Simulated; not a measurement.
# Te2Pd (Merenskyite) (P-3m1): notebook, part 2 of 2

**4. Relaxation of cell and atoms, PBE+D3(BJ)**

Contents of input.yaml:

```yaml
crystal:
  lattice:
    - [4.0365, 0.0, 0.0]
    - [-2.01825, 3.4957115424, 0.0]
    - [0.0, 0.0, 5.1262]
  atoms:
    - { symbol: Te, position: [0.6666666667, 0.3333333333, 0.75] }
    - { symbol: Te, position: [0.3333333333, 0.6666666667, 0.25] }
    - { symbol: Pd, position: [0.0, 0.0, 0.0] }
hamiltonian:
  xc: pbe
  pseudopotentials: { kind: paw }
  dispersion: d3bj
kpoints:
  mp_grid: { grid: [8, 8, 5] }
scf:
  occupations: { method: fermi_dirac, width: 0.05 }
output:
  forces: true
  stress: true
relax:
  f_tol: 0.01
  max_steps: 40
  cell: { stress_tol: 0.05 }
```

Launch:

```
$ dft run input.yaml --threads 2 --pin off --max-ram 5632MiB --backend cpu --events-out ev --progress --plain --runs-dir out
```

Wall time 69 s (2 threads of Intel Xeon at 2.50GHz (Skylake/Cascade Lake), shared host); peak memory 0.43 GiB.

The run converged. Its results:

| Property | Result |
| --- | --- |
| Free energy | -20935.3407 eV |
| Relaxed volume | 23.88 Å³/atom |
| Relaxed cell | a = 4.047 Å, b = 4.047 Å, c = 5.051 Å, α = 90.00°, β = 90.00°, γ = 120.00° |
| Space group after relaxing (to 0.05 Å) | P-3m1 (No. 164) |
| Energy gained by relaxing | 34.2 meV/atom |
| Ionic steps | 6 |
| Pressure after relaxing | 0.0 GPa |

Step by step:
```
step  energy change (eV)  largest force (eV/Å)  volume (Å³)
   1              0.0000                0.9714        72.33
   2             -0.0368                0.7071        72.53
   3             -0.1010                0.0604        72.24
   4             -0.1025                0.0169        71.48
   5             -0.1026                0.0000        71.65
   6             -0.1025                0.0000        71.65
```

Final structure:
```cif
data_structure
_symmetry_space_group_name_H-M 'P 1'
_symmetry_Int_Tables_number 1
_cell_length_a 4.0472
_cell_length_b 4.0472
_cell_length_c 5.0509
_cell_angle_alpha 90.000
_cell_angle_beta 90.000
_cell_angle_gamma 120.000
_cell_volume 71.65
loop_
_atom_site_label
_atom_site_type_symbol
_atom_site_fract_x
_atom_site_fract_y
_atom_site_fract_z
_atom_site_occupancy
Te1 Te 0.66667 0.33333 0.72807 1
Te2 Te 0.33333 0.66667 0.27193 1
Pd1 Pd 0.00000 0.00000 0.00000 1
```

Caveat: the plane-wave basis is chosen anew once the cell has moved, so the energies of steps on either side of that aren't comparable. Spin-orbit coupling is left out, which matters for the levels of Te.

**5. Relaxation of cell and atoms, PBE+D4**

input.yaml: that of step 4 with these lines changed.

```diff
@@ -12,3 +12,3 @@
   pseudopotentials: { kind: paw }
-  dispersion: d3bj
+  dispersion: d4
 kpoints:
```

Potentials or basis: built-in PAW.

Launch:

```
$ dft run input.yaml --threads 2 --pin off --max-ram 5632MiB --backend cpu --events-out ev --progress --plain --runs-dir out
```

The program printed:

```text
Warning: RAYON_NUM_THREADS=2 ignored (pool sized by the plan → 2); use --threads N
Engine: dft, x86_64-unknown-linux-gnu
Pseudopotentials: kind: paw
Pseudopotential: Te, paw, valence charge 16, recommended cutoff 420 eV (normal), Te.paw
Pseudopotential: Pd, paw, valence charge 18, recommended cutoff 420 eV (normal), Pd.paw
Functional definition: PBE
  parameter kappa = 0.804
  parameter beta = 0.06672455060314922
  exchange = pbe_x(kappa = kappa, mu = beta*pi^2/3)
  correlation = pbe_c(beta = beta)
Crystal: 3 atoms, lattice volume = 72.333 Å³
Basis set: ecut = 420 eV, 1409 PW (Γ), exchange–correlation on 54×54×72 points (8 copies of the dense FFT grid, shifted against one another)
Bands: 30, of which v1, the nominal top of the filled ones, is band 25 counted from 1 (24 counted from 0)
Symmetry: 12 space group operations
Space group: P-3m1 (ITA 164), of the structure as read, at distance tolerance 4.2e-5 Å
k-points: 40 of 320
Non-local potential: Te, projectors of the file, l = 0: 2, l = 1: 2, l = 2: 2, l = 3: 2
Non-local potential: Pd, projectors of the file, l = 0: 2, l = 1: 2, l = 2: 2, l = 3: 1
PAW form: soft (Blöchl's): semilocal exchange-correlation on the pseudo side does not see the compensation charge
PAW one-centre angular grid: Te, 590 points (default); XC on 64 Gauss nodes
PAW one-centre angular grid: Pd, 590 points (default); XC on 64 Gauss nodes
Initial density: superposition of atomic densities (neutral atoms: chi_scale 0, normalization atom), corrected by the library's trained network
Initial wavefunctions: pseudopotential atomic-orbital guess
Functional: x = pbe(κ = 0.804, μ = 0.2195149727645171), c = pbe(β = 0.06672455060314922)
SCF iter   1: F=—  HF=-20935.234475 eV  |F-HF|=—  |Δ(HF+E_count)|=         —  Δρ=2.51e-3  dr2=6.63e-3  ethr=1.77e-3  ⟨swp⟩=6.5  Hψ=5276  notcnv=0
preconditioner: auto → LDOS  [metal: Δε(μ)=0.043 eV  Ē_g=8.983 eV  σ=0.050 eV  W_gap=0.21  n_scr=22 (ndim 8)  ℏωp=20.5 eV  f_vac=0.014  D(μ)=1.93/eV (n_scr^D=20)  β→1.0]
SCF iter   2: F=—  HF=-20935.235081 eV  |F-HF|=—  |Δ(HF+E_count)|=   6.06e-4  Δρ=5.29e-4  dr2=1.20e-4  ethr=1.33e-5  ⟨swp⟩=2.0  Hψ=2129  notcnv=0  defer=2
SCF iter   3: F=—  HF=-20935.235174 eV  |F-HF|=—  |Δ(HF+E_count)|=   9.28e-5  Δρ=3.89e-4  dr2=9.54e-5  ethr=2.41e-7  ⟨swp⟩=2.0  Hψ=2197  notcnv=0  defer=2
SCF iter   4: F=—  HF=-20935.235152 eV  |F-HF|=—  |Δ(HF+E_count)|=   2.11e-5  Δρ=4.06e-5  dr2=1.07e-6  ethr=1.91e-7  ⟨swp⟩=2.0  Hψ=2140  notcnv=0  defer=2
SCF iter   5: F=—  HF=-20935.235153 eV  |F-HF|=—  |Δ(HF+E_count)|=   4.32e-7  Δρ=1.02e-5  dr2=1.12e-7  ethr=2.14e-9  ⟨swp⟩=3.0  Hψ=2482  notcnv=0  defer=2
SCF iter   6: F=-20935.235153 eV  HF=-20935.235153 eV  |F-HF|=1.73e-8  |Δ(HF+E_count)|=  5.17e-10  Δρ=5.22e-6  dr2=2.24e-8  ethr=2.00e-10  ⟨swp⟩=5.0  Hψ=4039  notcnv=0
SCF 1 converged in 6 iterations: F = -20935.235153 eV  dr2 = 2.24e-8
relax step   1: F+E_penalty+E_count = -20935.23515286 eV  Δ(F+E_penalty+E_count) = +0.000e0 eV  max|allowed force component| = 9.677e-1 eV/Å  Δτ_max = 0.0000 Å  P = +3.554 GPa  Ω = 72.333 Å³  (6 SCF iters, dr2 threshold 1.00e-7 eV, accepted)
Crystal: 3 atoms, lattice volume = 72.856 Å³
Initial density: handed on by an earlier stage of this run
Initial wavefunctions: those handed on with the density
iter 1 solved again at ethr=2.46e-4 eV; its pass at ethr=3.10e-3 eV (dr2=1.23e-1 eV) is discarded
SCF iter   1: F=—  HF=-20935.276736 eV  |F-HF|=—  |Δ(HF+E_count)|=         —  Δρ=1.28e-2  dr2=1.28e-1  ethr=2.46e-4  ⟨swp⟩=1.1  Hψ=6740  notcnv=0
preconditioner: auto → Kerker (q_TF=auto, 2.562 Å⁻¹)  [metal: Δε(μ)=0.043 eV  Ē_g=8.662 eV  σ=0.050 eV  W_gap=0.21  n_scr=22 (ndim 8)  ℏωp=20.4 eV  f_vac=0.004  D(μ)=1.69/eV (n_scr^D=8)]
SCF iter   2: F=—  HF=-20935.264441 eV  |F-HF|=—  |Δ(HF+E_count)|=   1.23e-2  Δρ=5.95e-3  dr2=2.63e-2  ethr=2.46e-4  ⟨swp⟩=2.0  Hψ=1363  notcnv=0
SCF iter   3: F=—  HF=-20935.263483 eV  |F-HF|=—  |Δ(HF+E_count)|=   9.58e-4  Δρ=1.29e-3  dr2=1.13e-3  ethr=5.26e-5  ⟨swp⟩=2.0  Hψ=1424  notcnv=0
[... 45 lines left out ...]
iter 1 solved again at ethr=3.63e-8 eV; its pass at ethr=3.10e-3 eV (dr2=1.82e-5 eV) is discarded
SCF iter   1: F=—  HF=-20935.334848 eV  |F-HF|=—  |Δ(HF+E_count)|=         —  Δρ=1.08e-4  dr2=2.05e-7  ethr=3.63e-8  ⟨swp⟩=4.2  Hψ=8770  notcnv=0
preconditioner: auto → Kerker (q_TF=auto, 2.567 Å⁻¹)  [metal: Δε(μ)=0.032 eV  Ē_g=8.813 eV  σ=0.050 eV  W_gap=0.16  n_scr=22 (ndim 8)  ℏωp=20.5 eV  f_vac=0.007  D(μ)=1.94/eV (n_scr^D=20)]
SCF iter   2: F=—  HF=-20935.334921 eV  |F-HF|=—  |Δ(HF+E_count)|=   7.35e-5  Δρ=5.50e-5  dr2=5.23e-8  ethr=4.09e-10  ⟨swp⟩=1.8  Hψ=1641  notcnv=0
SCF iter   3: F=—  HF=-20935.334944 eV  |F-HF|=—  |Δ(HF+E_count)|=   2.32e-5  Δρ=1.24e-6  dr2=2.22e-10  ethr=1.05e-10  ⟨swp⟩=2.1  Hψ=1630  notcnv=0
SCF iter   4: F=—  HF=-20935.334944 eV  |F-HF|=—  |Δ(HF+E_count)|=   7.89e-9  Δρ=2.94e-7  dr2=6.29e-11  ethr=1.00e-12  ⟨swp⟩=1.9  Hψ=2019  notcnv=0
iter 5 did not close the SCF: its close was put off for the readings that it lacked (scf_convergence_deferred on its scf_iter line)
SCF iter   5: F=-20935.334944 eV  HF=-20935.334944 eV  |F-HF|=7.28e-12  |Δ(HF+E_count)|=  1.46e-11  Δρ=7.82e-8  dr2=1.20e-11  ethr=1.00e-12  ⟨swp⟩=1.0  Hψ=1200  notcnv=0
iter 6 did not close the SCF: its close was put off for the readings that it lacked (scf_convergence_deferred on its scf_iter line)
SCF iter   6: F=-20935.334944 eV  HF=-20935.334944 eV  |F-HF|=0.00e0  |Δ(HF+E_count)|=  7.28e-12  Δρ=3.45e-8  dr2=1.70e-12  ethr=1.00e-12  ⟨swp⟩=1.0  Hψ=1200  notcnv=0
iter 7 did not close the SCF: its close was put off for the readings that it lacked (scf_convergence_deferred on its scf_iter line)
SCF iter   7: F=-20935.334944 eV  HF=-20935.334944 eV  |F-HF|=0.00e0  |Δ(HF+E_count)|=  7.28e-12  Δρ=1.19e-8  dr2=1.75e-13  ethr=1.00e-12  ⟨swp⟩=1.0  Hψ=1200  notcnv=0
iter 8 did not close the SCF: its close was put off for the readings that it lacked (scf_convergence_deferred on its scf_iter line)
SCF iter   8: F=-20935.334944 eV  HF=-20935.334944 eV  |F-HF|=7.28e-12  |Δ(HF+E_count)|=  7.28e-12  Δρ=4.68e-9  dr2=1.61e-14  ethr=1.00e-12  ⟨swp⟩=1.0  Hψ=1200  notcnv=0
SCF iter   9: F=-20935.334944 eV  HF=-20935.334944 eV  |F-HF|=0.00e0  |Δ(HF+E_count)|=    0.00e0  Δρ=1.56e-9  dr2=2.06e-15  ethr=1.00e-12  ⟨swp⟩=3.2  Hψ=3832  notcnv=0
SCF 6 converged in 9 iterations: F = -20935.334944 eV  dr2 = 2.06e-15
relax step   6: F+E_penalty+E_count = -20935.33494442 eV  Δ(F+E_penalty+E_count) = +7.217e-5 eV  max|allowed force component| = 5.811e-4 eV/Å  Δτ_max = 0.0000 Å  P = -0.004 GPa  Ω = 72.014 Å³  stress off target by 5.07e-3 GPa  SCF on the basis re-selected at this cell (its energy is not comparable with the rows above)  (9 SCF iters)
basis re-selected at this cell: Δ(F+E_penalty+E_count) = +7.217e-5 eV, ΔP = +0.000 GPa vs the last step (what re-selecting the basis moved, of the pressure what is left beyond the Pulay correction that the steps carried, after the strain that the cell walked since its last selection, with what the two solves' SCF thresholds leave and, on support functions, any second-order correction that the steps lacked; it is no measure of the basis error at this ecutwfc). The dense FFT grid was sized anew with the basis: this SCF ran on 30×30×36 points, the steps before it on 27×27×36, so part of this shift can come from that change (see relax.cell in the input reference). This SCF's stress stands 5.07e-3 GPa from its target on what of the cell is left free (relax.cell.stress_tol is 5.00e-2 GPa) and its largest allowed force component is 5.81e-4 eV/Å (relax.f_tol is 1.00e-2 eV/Å): within both
SCF converged after 9 iterations
Free energy (F): -20935.334944 eV
Harris-Foulkes:  -20935.334944 eV  (|F-HF|=0.00e0)
Internal energy: -20935.319467 eV  (E = F + TS)
E sigma→0 (E₀):  -20935.327206 eV
Entropy (-TS):   -0.015477 eV (-5.159 meV/atom)
Fermi energy:    13.161027 eV
--- Per-component energies (eV) ---
  E_band       = -672.349378
  E_kinetic    = 876.616220
  E_local      = -4634.800935  (includes V_loc(G=0)·N_el)
  E_nonlocal   = -403.946705
  E_hartree    = 2500.555419
  E_xc         = -418.493132
  E_vxc        = -421.661028  (∫ρ·V_xc dr)
  E_paw        = -13075.137823  (= ΣΔE_a)
  E_vpaw       = -1089.667597  (= ΣTr[D̂ρ^β])
  E_aug_tail   = -0.000172  (compensation charges beyond the density's cutoff)
  E_ewald      = -5778.494535
  E_disp       = -1.617806  (pairwise vdW)
  E_smearing   = -0.015477  (= −TS)
  E_closure    = -0.000000  (closes the sum)
  Σ components = -20935.334944   (vs F -20935.334944, Δ=0.00e0)
--- Forces (eV/Å), atoms counted from 1 ---
  atom   1  Te    -0.00000000     0.00000000     0.00058106
  atom   2  Te     0.00000000     0.00000000    -0.00058106
  atom   3  Pd    -0.00000000    -0.00000000     0.00000000
  max |Σ_I F_I| component: 1.45e-19 eV/Å
--- Stress (GPa, compression-positive) ---
       -0.005070       0.000000       0.000000
        0.000000      -0.005070       0.000000
        0.000000       0.000000      -0.001650
  P = ⅓ Tr σ = -0.0039 GPa (-0.039 kbar)
--- Relaxed structure (5 steps of the walk, 5 accepted, 1 SCFs on fresh bases) ---
  F+E_penalty+E_count = -20935.33494442 eV   max|allowed force component| = 5.811e-4 eV/Å   (the final SCF, on the basis selected at the relaxed cell)
  cell:  # Å, volume = 72.0139 Å³
    - [4.050973429573018, -2.238968539962883e-33, -2.3680311395523887e-18]
    - [-2.025486714786509, 3.5082459000660045, 1.184015569776186e-18]
    - [-3.007308615764052e-18, -8.214278425133758e-33, 5.067188158349941]
  atoms:
    - { symbol: Te, position: [0.6666666666666665, 0.33333333333333337, 0.7290324564707029] }
    - { symbol: Te, position: [0.33333333333333337, 0.6666666666666667, 0.27096754352929703] }
    - { symbol: Pd, position: [1.3022593218375252e-34, -2.5825347729201424e-35, -5.640056559039206e-20] }
```

It took 60 s on 2 threads of Intel Xeon at 2.50GHz (Skylake/Cascade Lake), shared host; peak memory 0.42 GiB.

What came out:

| Item | Value |
| --- | --- |
| Free energy | -20935.3349 eV |
| Relaxed volume | 24.00 Å³/atom |
| Relaxed cell | a = 4.051 Å, b = 4.051 Å, c = 5.067 Å, α = 90.00°, β = 90.00°, γ = 120.00° |
| Space group after relaxing (to 0.05 Å) | P-3m1 (No. 164) |
| Energy gained by relaxing | 33.3 meV/atom |
| Ionic steps | 6 |
| Pressure after relaxing | 0.0 GPa |

Step by step:
| step | energy change (eV) | largest force (eV/Å) | volume (Å³) |
| --- | --- | --- | --- |
| 1 | 0.0000 | 0.9677 | 72.33 |
| 2 | -0.0285 | 0.7307 | 72.86 |
| 3 | -0.0981 | 0.0718 | 72.59 |
| 4 | -0.0998 | 0.0168 | 71.83 |
| 5 | -0.0999 | 0.0006 | 72.01 |
| 6 | -0.0998 | 0.0006 | 72.01 |

Final structure:
```
Te Pd
1.0
     4.05097    0.00000    0.00000
    -2.02549    3.50825    0.00000
     0.00000    0.00000    5.06719
Te Pd
2 1
Direct
  0.66667 0.33333 0.72903
  0.33333 0.66667 0.27097
  0.00000 0.00000 0.00000
```

Caveat: the plane-wave basis is chosen anew once the cell has moved, so the energies of steps on either side of that aren't comparable.

**6. Relaxation of cell and atoms, BLYP**

input.yaml: that of step 5 with these lines changed.

```diff
@@ -10,5 +10,4 @@
 hamiltonian:
-  xc: pbe
+  xc: blyp
   pseudopotentials: { kind: paw }
-  dispersion: d4
 kpoints:
```

Potentials or basis: built-in PAW.

Launch:

```
$ dft run input.yaml --threads 2 --pin off --max-ram 5632MiB --backend cpu --events-out ev --progress --plain --runs-dir out
```

The program printed:

```text
Warning: RAYON_NUM_THREADS=2 ignored (pool sized by the plan → 2); use --threads N
[... 4 set-up lines as earlier in the session ...]
Functional definition: BLYP
  parameter beta = 0.0042
  parameter a = 0.04918
  parameter b = 0.132
  parameter c = 0.2533
  parameter d = 0.349
  exchange = b88_x(beta = beta)
  correlation = lyp_c(a = a, b = b, c = c, d = d)
Crystal: 3 atoms, lattice volume = 72.333 Å³
Basis set: ecut = 420 eV, 1409 PW (Γ), exchange–correlation on 54×54×72 points (8 copies of the dense FFT grid, shifted against one another)
Bands: 30, of which v1, the nominal top of the filled ones, is band 25 counted from 1 (24 counted from 0)
[... 2 set-up lines as earlier in the session ...]
k-points: 40 of 320
[... 9 set-up lines as earlier in the session ...]
Functional: x = b88, c = lyp
SCF iter   1: F=—  HF=-20982.356853 eV  |F-HF|=—  |Δ(HF+E_count)|=         —  Δρ=6.50e-3  dr2=3.29e-2  ethr=1.77e-3  ⟨swp⟩=6.7  Hψ=5308  notcnv=0
preconditioner: auto → LDOS  [metal: Δε(μ)=0.027 eV  Ē_g=9.107 eV  σ=0.050 eV  W_gap=0.13  n_scr=22 (ndim 8)  ℏωp=20.5 eV  f_vac=0.014  D(μ)=1.86/eV (n_scr^D=8)  β→1.0]
SCF iter   2: F=—  HF=-20982.347753 eV  |F-HF|=—  |Δ(HF+E_count)|=   9.10e-3  Δρ=2.68e-3  dr2=5.81e-3  ethr=6.57e-5  ⟨swp⟩=2.0  Hψ=2149  notcnv=0  defer=5
SCF iter   3: F=—  HF=-20982.347524 eV  |F-HF|=—  |Δ(HF+E_count)|=   2.28e-4  Δρ=1.85e-3  dr2=2.94e-3  ethr=1.16e-5  ⟨swp⟩=2.0  Hψ=2391  notcnv=0  defer=5
SCF iter   4: F=—  HF=-20982.346571 eV  |F-HF|=—  |Δ(HF+E_count)|=   9.53e-4  Δρ=2.68e-4  dr2=3.82e-5  ethr=5.89e-6  ⟨swp⟩=2.0  Hψ=2033  notcnv=0  defer=5
[... 105 lines left out ...]
SCF iter   4: F=—  HF=-20982.770372 eV  |F-HF|=—  |Δ(HF+E_count)|=  4.84e-10  Δρ=3.13e-7  dr2=6.51e-11  ethr=3.38e-12  ⟨swp⟩=2.0  Hψ=2039  notcnv=0
SCF iter   5: F=-20982.770372 eV  HF=-20982.770372 eV  |F-HF|=7.28e-12  |Δ(HF+E_count)|=    0.00e0  Δρ=9.07e-8  dr2=7.38e-12  ethr=1.00e-12  ⟨swp⟩=6.9  Hψ=5380  notcnv=0
SCF 10 converged in 5 iterations: F = -20982.770372 eV  dr2 = 7.38e-12
relax step  10: F+E_penalty+E_count = -20982.77037215 eV  Δ(F+E_penalty+E_count) = -9.236e-5 eV  max|allowed force component| = 2.189e-4 eV/Å  Δτ_max = 0.0000 Å  P = +0.001 GPa  Ω = 85.031 Å³  stress off target by 2.15e-3 GPa  SCF on the basis re-selected at this cell (its energy is not comparable with the rows above)  (5 SCF iters)
basis re-selected at this cell: Δ(F+E_penalty+E_count) = -9.236e-5 eV, ΔP = -0.001 GPa vs the last step (what re-selecting the basis moved, of the pressure what is left beyond the Pulay correction that the steps carried, after the strain that the cell walked since its last selection, with what the two solves' SCF thresholds leave and, on support functions, any second-order correction that the steps lacked; it is no measure of the basis error at this ecutwfc). This SCF's stress stands 2.15e-3 GPa from its target on what of the cell is left free (relax.cell.stress_tol is 5.00e-2 GPa) and its largest allowed force component is 2.19e-4 eV/Å (relax.f_tol is 1.00e-2 eV/Å): within both
SCF converged after 5 iterations
Free energy (F): -20982.770372 eV
Harris-Foulkes:  -20982.770372 eV  (|F-HF|=7.28e-12)
Internal energy: -20982.757703 eV  (E = F + TS)
E sigma→0 (E₀):  -20982.764038 eV
Entropy (-TS):   -0.012669 eV (-4.223 meV/atom)
Fermi energy:    10.616930 eV
--- Per-component energies (eV) ---
  E_band       = -778.957749
  E_kinetic    = 874.252239
  E_local      = -5417.801277  (includes V_loc(G=0)·N_el)
  E_nonlocal   = -409.606179
  E_hartree    = 2832.760949
  E_xc         = -409.981781
  E_vxc        = -409.528643  (∫ρ·V_xc dr)
  E_paw        = -13130.224949  (= ΣΔE_a)
  E_vpaw       = -1081.795631  (= ΣTr[D̂ρ^β])
  E_aug_tail   = -0.000199  (compensation charges beyond the density's cutoff)
  E_ewald      = -5322.188141
  E_core_change = 0.031635  (= ΣΔE_core)
  E_smearing   = -0.012669  (= −TS)
  E_closure    = -0.000000  (closes the sum)
  Σ components = -20982.770372   (vs F -20982.770372, Δ=0.00e0)
--- Forces (eV/Å), atoms counted from 1 ---
  atom   1  Te     0.00000000     0.00000000     0.00021886
  atom   2  Te    -0.00000000    -0.00000000    -0.00021886
  atom   3  Pd    -0.00000000    -0.00000000     0.00000000
  max |Σ_I F_I| component: 5.42e-20 eV/Å
--- Stress (GPa, compression-positive) ---
        0.000364      -0.000000       0.000000
       -0.000000       0.000364       0.000000
        0.000000       0.000000       0.002153
  P = ⅓ Tr σ = 0.0010 GPa (0.010 kbar)
--- Relaxed structure (8 steps of the walk, 8 accepted, 2 SCFs on fresh bases) ---
  F+E_penalty+E_count = -20982.77037215 eV   max|allowed force component| = 2.189e-4 eV/Å   (the final SCF, on the basis selected at the relaxed cell)
  cell:  # Å, volume = 85.0310 Å³
    - [4.181716502229293, -4.532471346877871e-35, 3.922688092545904e-17]
    - [-2.0908582511146463, 3.6214727223551737, -1.9613440462729527e-17]
    - [4.9816632478482485e-17, -8.194532563534878e-33, 5.614843120844078]
  atoms:
    - { symbol: Te, position: [0.6666666666666665, 0.33333333333333337, 0.7522357001299458] }
    - { symbol: Te, position: [0.33333333333333337, 0.6666666666666667, 0.2477642998700545] }
    - { symbol: Pd, position: [-6.521632811577621e-34, -7.1851856348800414e-34, 1.6920169677117628e-18] }
```

Run time: 67 s. Hardware: 2 threads of Intel Xeon at 2.50GHz (Skylake/Cascade Lake), shared host; peak memory 0.45 GiB.

What came out:

* Free energy: -20982.7704 eV
* Relaxed volume: 28.34 Å³/atom
* Relaxed cell: a = 4.182 Å, b = 4.182 Å, c = 5.615 Å, α = 90.00°, β = 90.00°, γ = 120.00°
* Space group after relaxing (to 0.05 Å): P-3m1 (No. 164)
* Energy gained by relaxing: 141.3 meV/atom
* Ionic steps: 10
* Pressure after relaxing: 0.0 GPa

The path:
| step | energy change (eV) | largest force (eV/Å) | volume (Å³) |
| --- | --- | --- | --- |
| 1 | 0.0000 | 1.2607 | 72.33 |
| 2 | -0.3291 | 0.6231 | 82.96 |
| 3 | -0.4068 | 0.0864 | 84.69 |
| 4 | -0.4172 | 0.0146 | 83.93 |
| 5 | -0.4197 | 0.0353 | 84.48 |
| 6 | -0.4199 | 0.0011 | 84.60 |
| 7 | -0.4236 | 0.0004 | 84.60 |
| 8 | -0.4237 | 0.0026 | 84.84 |
| 9 | -0.4237 | 0.0002 | 85.03 |
| 10 | -0.4238 | 0.0002 | 85.03 |

Final structure:
```cif
data_structure
_symmetry_space_group_name_H-M 'P 1'
_symmetry_Int_Tables_number 1
_cell_length_a 4.1817
_cell_length_b 4.1817
_cell_length_c 5.6148
_cell_angle_alpha 90.000
_cell_angle_beta 90.000
_cell_angle_gamma 120.000
_cell_volume 85.03
loop_
_atom_site_label
_atom_site_type_symbol
_atom_site_fract_x
_atom_site_fract_y
_atom_site_fract_z
_atom_site_occupancy
Te1 Te 0.66667 0.33333 0.75224 1
Te2 Te 0.33333 0.66667 0.24776 1
Pd1 Pd 0.00000 0.00000 0.00000 1
```

Caveat: the volume moved by over 15 %; the plane-wave basis is chosen anew once the cell has moved, so the energies of steps on either side of that aren't comparable; the volume moved by +18 % from the deposited cell, more than functionals usually miss; the PAW data sets come from PBE, with cores solved anew for the run's functional, which leaves a small shift of forces and pressure. BLYP gives volumes clearly too large for solids.

**7. Summary**

```tsv
level	pressure (GPa)	relaxed volume (Å³/atom)
RPBE	0.0	26.25
revPBE	0.0	25.97
PBE+D3(BJ)	0.0	23.88
PBE+D4	0.0	24.00
BLYP	0.0	28.34
```

Alike in all rows: task relaxation of cell and atoms; potentials or basis built-in PAW; no spin polarisation; cell relaxed; k mesh 8 × 8 × 5; cutoff (eV) 420; smearing fermi-dirac 0.05 eV.

Caveats: the plane-wave basis is chosen anew once the cell has moved, so the energies of steps on either side of that aren't comparable; the PAW data sets come from PBE, with cores solved anew for the run's functional, which leaves a small shift of forces and pressure (some runs); the volume moved by over 15 % (some runs); the volume moved by +18 % from the deposited cell, more than functionals usually miss (some runs).

Total energies depend on the potentials used, so only differences within one code and one set of settings carry meaning.
